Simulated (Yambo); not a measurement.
# Zn (P6_3/mmc) in Yambo: notebook

The runs below take Zn through optical spectrum, with PBEsol.

Everything below comes from runs of Yambo 5.3.0. Logs are shortened: lines on timing, memory, paths and dates and some standing lists are left out, and cuts for length are marked.

### Step 1. The structure

Symmetry: P6_3/mmc, No. 194, hexagonal system. Conventional cell: a = 2.670 Å, b = 2.670 Å, c = 4.966 Å, α = 90.00°, β = 90.00°, γ = 120.00°. Zn (site symmetry -6m2) has 12 Zn at 2.67 to 2.92 Å as nearest neighbours.

### Step 2. Optical spectrum, PBEsol

Contents of optics3.in:

```
optics
chi
Chimod= "IP"
% BndsRnXd
 1 | 40 |
%
% LongDrXd
 1 | 0 | 0 |
%
% QpntsRXd
 1 | 1 |
%
% EnRngeXd
 0 | 20 | eV
%
% DmRngeXd
 0.2 | 0.2 | eV
%
ETStpsXd= 150
```

Contents of scf.in:

```
&CONTROL
  calculation = 'scf'
  prefix = 'pwscf'
  outdir = './tmp'
  pseudo_dir = './pseudo'
/
&SYSTEM
  ibrav = 0
  A = 2.67
  nat = 2
  ntyp = 1
  ecutwfc = 84
  nbnd = 28
  occupations = 'smearing'
  smearing = 'fd'
  degauss = 0.00367493
  force_symmorphic = .true.
/
&ELECTRONS
  conv_thr = 4d-10
  electron_maxstep = 120
  mixing_beta = 0.5
/
ATOMIC_SPECIES
Zn    65.3800 Zn.upf
CELL_PARAMETERS alat
   1.0000000000    0.0000000000    0.0000000000
  -0.5000000000    0.8660254038    0.0000000000
   0.0000000000    0.0000000000    1.8599250936
ATOMIC_POSITIONS alat
Zn     0.5000000000    0.2886751346    1.3949438202
Zn    -0.0000000001    0.5773502692    0.4649812734
K_POINTS automatic
12 12 6 0 0 0
```

Contents of nscf.in:

```
&CONTROL
  calculation = 'nscf'
  prefix = 'pwscf'
  outdir = './tmp'
  pseudo_dir = './pseudo'
/
&SYSTEM
  ibrav = 0
  A = 2.67
  nat = 2
  ntyp = 1
  ecutwfc = 84
  nbnd = 40
  occupations = 'smearing'
  smearing = 'fd'
  degauss = 0.00367493
  force_symmorphic = .true.
/
&ELECTRONS
  conv_thr = 1d-08
  diago_full_acc = .true.
  diago_thr_init = 1d-06
/
ATOMIC_SPECIES
Zn    65.3800 Zn.upf
CELL_PARAMETERS alat
   1.0000000000    0.0000000000    0.0000000000
  -0.5000000000    0.8660254038    0.0000000000
   0.0000000000    0.0000000000    1.8599250936
ATOMIC_POSITIONS alat
Zn     0.5000000000    0.2886751346    1.3949438202
Zn    -0.0000000001    0.5773502692    0.4649812734
K_POINTS automatic
9 9 4 0 0 0
```

Potentials or basis: PseudoDojo 0.4.1 SR PBEsol standard.

Command:

```bash
$ OMP_NUM_THREADS=1 pw.x -in scf.in > scf.out
$ OMP_NUM_THREADS=1 pw.x -in nscf.in > nscf.out
$ cd tmp/pwscf.save; p2y; mv SAVE ../..; cd ../..
$ OMP_NUM_THREADS=1 yambo
$ OMP_NUM_THREADS=1 yambo -F optics3.in -J optics3 -C optics3_out
```

Yambo's report:

```text
[... sections 02.01 to 02.04 as in the set-up run ...]

  [02.05] Energies & Occupations
  ==============================

  [X] === General ===
  [X] Electronic Temperature                        :  0.258606E-1   300.100    [eV K]
  [X] Bosonic    Temperature                        :  0.258606E-1   300.100    [eV K]
  [X] Finite Temperature mode                       : yes
  [X] El. density                                   :  0.13047E+25 [cm-3]
  [X] Fermi Level                                   :  14.88976 [eV]

  [X] === Gaps and Widths ===
  [X] Conduction Band Min                           :  14.88976 [eV]
  [X] Valence Band Max                              :  14.88976 [eV]
  [X] Filled Bands                                  :  18
  [X] Metallic Bands                                :  19  22
  [X] Empty Bands                                   :   23   40

  [X] === Metallic Characters ===
  [X] N of el / N of met el                         :  40.00000   4.04156
  [X] Average metallic occ.                         :  0.252597

  [WARNING] [X] Metallic system

 [03] Transferred momenta grid and indexing
 ==========================================

 IBZ Q-points                                      :   43
 BZ  Q-points                                      :   324

 K/Q-points units:
 rlu = crystal or reduced units; cc = cartesian coordinates; iku = interal k-units

 Q [ 1]         [rlu]:  0.000000  0.000000  0.000000
 Q [ 2]         [rlu]:  0.000000  0.000000  0.250000
 Q [ 3]         [rlu]:  0.000000  0.000000 -0.500000
 Q [ 4]         [rlu]: -0.43578E-17  0.11111       0.0000
 Q [ 5]         [rlu]: -0.43578E-17  0.11111      0.25000
 Q [ 6]         [rlu]: -0.43578E-17  0.11111     -0.50000
 Q [ 7]         [rlu]: -0.87156E-17  0.22222       0.0000
 Q [ 8]         [rlu]: -0.87156E-17  0.22222      0.25000
 Q [ 9]         [rlu]: -0.87156E-17  0.22222     -0.50000
 Q [10]         [rlu]: -0.13073E-16  0.33333       0.0000
 Q [11]         [rlu]: -0.13073E-16  0.33333      0.25000
 Q [12]         [rlu]: -0.13073E-16  0.33333     -0.50000
 Q [13]         [rlu]: -0.17431E-16  0.44444       0.0000
 Q [14]         [rlu]: -0.17431E-16  0.44444      0.25000
 Q [15]         [rlu]: -0.17431E-16  0.44444     -0.50000
[... 26 lines left out ...]
 Q [42]         [rlu]: -0.111111  0.444444 -0.250000
 Q [43]         [rlu]: -0.222222  0.555556 -0.250000

 [04] Dipoles
 ============

  [04.01] Setup: observables and procedures
  =========================================

  [WF-Oscillators/G space/Transverse up loader] Normalization (few states)  min/max  :  0.86410E-17   1.0000

  [WR./optics3//ndb.dipoles]------------------------------------------------------
   Brillouin Zone Q/K grids (IBZ/BZ)                :    43   324    43   324
   RL vectors                                       :   3413 [WF]
   Fragmentation                                    : yes
   Electronic Temperature                           :  300.1000 [K]
   Bosonic    Temperature                           :  300.1000 [K]
   DIP band range                                   :    1   40
   DIP band range limits                            :  22  19
   DIP e/h energy range                             : -1.000000 -1.000000 [eV]
   RL vectors in the sum                            :   3413
   [r,Vnl] included                                 : yes
   Bands ordered                                    : yes
   Direct v evaluation                              : no
   Approach used                                    : G-space v
   Dipoles computed                                 : R V P [G-space]
   Wavefunctions                                    : Perdew, Burke & Ernzerhof SOL(X)+Perdew, Burke & Ernzerhof SOL(C)

  [WARNING] [r,Vnl^pseudo] included in position and velocity dipoles.

  [WARNING] In case H contains other non local terms, these are neglected

 [05] Optics
 ===========

 [X-CG] R(p) Tot o/o(of R):    9561  131817     100

 [WARNING] The system is a metal but Drude term not included.
```

Wall time 69 s (1 thread of Intel Xeon 6975P-C (Granite Rapids), shared host); peak memory 0.25 GiB.

What came out:

- Band gap on the k mesh, mean-field level: none (metal or under the smearing width)

Dielectric function (along the field direction of the input):
| energy (eV) | real part | imaginary part |
| --- | --- | --- |
| 0.27 | 112.46 | 68.49 |
| 0.67 | 116.43 | 50.82 |
| 1.21 | -42.79 | 141.39 |
| 1.74 | -52.73 | 86.20 |
| 2.28 | -35.88 | 13.92 |
| 2.68 | -22.01 | 7.80 |
| 3.22 | -11.03 | 7.60 |
| 3.76 | -12.39 | 8.82 |
| 4.30 | -10.07 | 2.47 |
| 4.70 | -7.29 | 1.25 |
| 5.23 | -4.90 | 0.83 |
| 5.77 | -3.23 | 0.69 |
| 6.31 | -2.23 | 1.23 |
| 6.85 | -2.08 | 1.13 |
| 7.25 | -1.58 | 1.03 |
| 7.79 | -1.12 | 0.85 |
| 8.32 | -0.54 | 0.95 |
| 8.86 | -0.47 | 1.19 |
| 9.26 | -0.41 | 1.03 |
| 9.80 | -0.47 | 1.41 |
| 10.34 | -0.46 | 0.85 |
| 10.87 | -0.04 | 0.88 |
| 11.28 | -0.18 | 1.00 |
| 11.81 | -0.03 | 0.80 |
| 12.35 | 0.06 | 0.70 |
| 12.89 | 0.15 | 0.76 |
| 13.42 | 0.18 | 0.72 |
| 13.83 | 0.18 | 0.64 |
| 14.36 | 0.42 | 0.56 |
| 14.90 | 0.33 | 0.69 |
| 15.44 | 0.49 | 0.62 |
| 15.84 | 0.43 | 0.74 |
| 16.38 | 0.47 | 0.62 |
| 16.91 | 0.43 | 0.62 |
| 17.45 | 0.49 | 0.79 |
| 17.85 | 0.36 | 0.69 |
| 18.39 | 0.43 | 0.67 |
| 18.93 | 0.19 | 0.53 |
| 19.46 | 0.34 | 0.38 |
| 20.00 | 0.46 | 0.29 |

Caveat: the intraband (Drude) term of the metal is left out; spectra need much finer meshes, so this one isn't converged; independent-particle spectra lack excitons.

### Step 3. Optical spectrum, PBEsol

Contents of optics4.in:

```
optics
chi
Chimod= "HARTREE"
% BndsRnXd
 1 | 40 |
%
NGsBlkXd= 2 Ry
% LongDrXd
 1 | 1 | 0 |
%
% QpntsRXd
 1 | 1 |
%
% EnRngeXd
 0 | 10 | eV
%
% DmRngeXd
 0.1 | 0.1 | eV
%
ETStpsXd= 300
```

scf.in is that of step 2.

nscf.in is that of step 2.

Potentials or basis: PseudoDojo 0.4.1 SR PBEsol standard.

Command:

```bash
$ OMP_NUM_THREADS=1 pw.x -in scf.in > scf.out
$ OMP_NUM_THREADS=1 pw.x -in nscf.in > nscf.out
$ cd tmp/pwscf.save; p2y; mv SAVE ../..; cd ../..
$ OMP_NUM_THREADS=1 yambo
$ OMP_NUM_THREADS=1 yambo -F optics4.in -J optics4 -C optics4_out
```

Yambo's report:

```text
[... sections 02.01 to 02.04 as in the set-up run ...]

  [02.05] Energies & Occupations
  ==============================

  [X] === General ===
  [X] Electronic Temperature                        :  0.258606E-1   300.100    [eV K]
  [X] Bosonic    Temperature                        :  0.258606E-1   300.100    [eV K]
  [X] Finite Temperature mode                       : yes
  [X] El. density                                   :  0.13047E+25 [cm-3]
  [X] Fermi Level                                   :  14.88976 [eV]

  [X] === Gaps and Widths ===
  [X] Conduction Band Min                           :  14.88976 [eV]
  [X] Valence Band Max                              :  14.88976 [eV]
  [X] Filled Bands                                  :  18
  [X] Metallic Bands                                :  19  22
  [X] Empty Bands                                   :   23   40

  [X] === Metallic Characters ===
  [X] N of el / N of met el                         :  40.00000   4.04156
  [X] Average metallic occ.                         :  0.252597

  [WARNING] [X] Metallic system

 [03] Transferred momenta grid and indexing
 ==========================================

 IBZ Q-points                                      :   43
 BZ  Q-points                                      :   324

 K/Q-points units:
 rlu = crystal or reduced units; cc = cartesian coordinates; iku = interal k-units

 Q [ 1]         [rlu]:  0.000000  0.000000  0.000000
 Q [ 2]         [rlu]:  0.000000  0.000000  0.250000
 Q [ 3]         [rlu]:  0.000000  0.000000 -0.500000
 Q [ 4]         [rlu]: -0.43578E-17  0.11111       0.0000
 Q [ 5]         [rlu]: -0.43578E-17  0.11111      0.25000
 Q [ 6]         [rlu]: -0.43578E-17  0.11111     -0.50000
 Q [ 7]         [rlu]: -0.87156E-17  0.22222       0.0000
 Q [ 8]         [rlu]: -0.87156E-17  0.22222      0.25000
 Q [ 9]         [rlu]: -0.87156E-17  0.22222     -0.50000
 Q [10]         [rlu]: -0.13073E-16  0.33333       0.0000
 Q [11]         [rlu]: -0.13073E-16  0.33333      0.25000
 Q [12]         [rlu]: -0.13073E-16  0.33333     -0.50000
 Q [13]         [rlu]: -0.17431E-16  0.44444       0.0000
 Q [14]         [rlu]: -0.17431E-16  0.44444      0.25000
 Q [15]         [rlu]: -0.17431E-16  0.44444     -0.50000
[... 26 lines left out ...]
 Q [42]         [rlu]: -0.111111  0.444444 -0.250000
 Q [43]         [rlu]: -0.222222  0.555556 -0.250000

 [04] Dipoles
 ============

  [04.01] Setup: observables and procedures
  =========================================

  [WF-Oscillators/G space/Transverse up loader] Normalization (few states)  min/max  :  0.86410E-17   1.0000

  [WR./optics4//ndb.dipoles]------------------------------------------------------
   Brillouin Zone Q/K grids (IBZ/BZ)                :    43   324    43   324
   RL vectors                                       :   3413 [WF]
   Fragmentation                                    : yes
   Electronic Temperature                           :  300.1000 [K]
   Bosonic    Temperature                           :  300.1000 [K]
   DIP band range                                   :    1   40
   DIP band range limits                            :  22  19
   DIP e/h energy range                             : -1.000000 -1.000000 [eV]
   RL vectors in the sum                            :   3413
   [r,Vnl] included                                 : yes
   Bands ordered                                    : yes
   Direct v evaluation                              : no
   Approach used                                    : G-space v
   Dipoles computed                                 : R V P [G-space]
   Wavefunctions                                    : Perdew, Burke & Ernzerhof SOL(X)+Perdew, Burke & Ernzerhof SOL(C)

  [WARNING] [r,Vnl^pseudo] included in position and velocity dipoles.

  [WARNING] In case H contains other non local terms, these are neglected

 [05] Optics
 ===========

 [X-CG] R(p) Tot o/o(of R):    9561  131817     100

 [WARNING] The system is a metal but Drude term not included.
```

Wall time 72 s (1 thread of Intel Xeon 6975P-C (Granite Rapids), shared host); peak memory 0.5 GiB.

What came out:

```
Band gap on the k mesh, mean-field level : none (metal or under the smearing width)
```

Dielectric function (along the field direction of the input):
| energy (eV) | real part | imaginary part |
| --- | --- | --- |
| 0.27 | 99.98 | 120.28 |
| 0.57 | 103.75 | 25.55 |
| 1.17 | -143.89 | 186.77 |
| 1.51 | 1.39 | 64.50 |
| 1.84 | -101.36 | 58.67 |
| 2.14 | -49.99 | 11.01 |
| 2.47 | -27.19 | 7.55 |
| 2.81 | -19.26 | 3.49 |
| 3.14 | -9.89 | 6.40 |
| 3.44 | -8.28 | 10.61 |
| 3.78 | -14.14 | 10.82 |
| 4.11 | -12.09 | 2.35 |
| 4.45 | -9.27 | 0.99 |
| 4.75 | -7.11 | 0.63 |
| 5.08 | -5.52 | 0.47 |
| 5.42 | -4.41 | 0.43 |
| 5.75 | -3.27 | 0.38 |
| 6.05 | -2.31 | 0.62 |
| 6.39 | -2.22 | 1.12 |
| 6.72 | -2.15 | 1.48 |
| 7.06 | -1.64 | 0.69 |
| 7.36 | -1.69 | 0.86 |
| 7.69 | -1.22 | 0.78 |
| 8.03 | -0.91 | 0.55 |
| 8.36 | -0.51 | 0.92 |
| 8.66 | -0.56 | 1.08 |
| 9.00 | -0.61 | 1.10 |
| 9.33 | -0.38 | 0.85 |
| 9.67 | 0.01 | 1.60 |
| 10.00 | -0.68 | 1.13 |

Caveat: the intraband (Drude) term of the metal is left out; spectra need much finer meshes, so this one isn't converged; these spectra lack excitons.
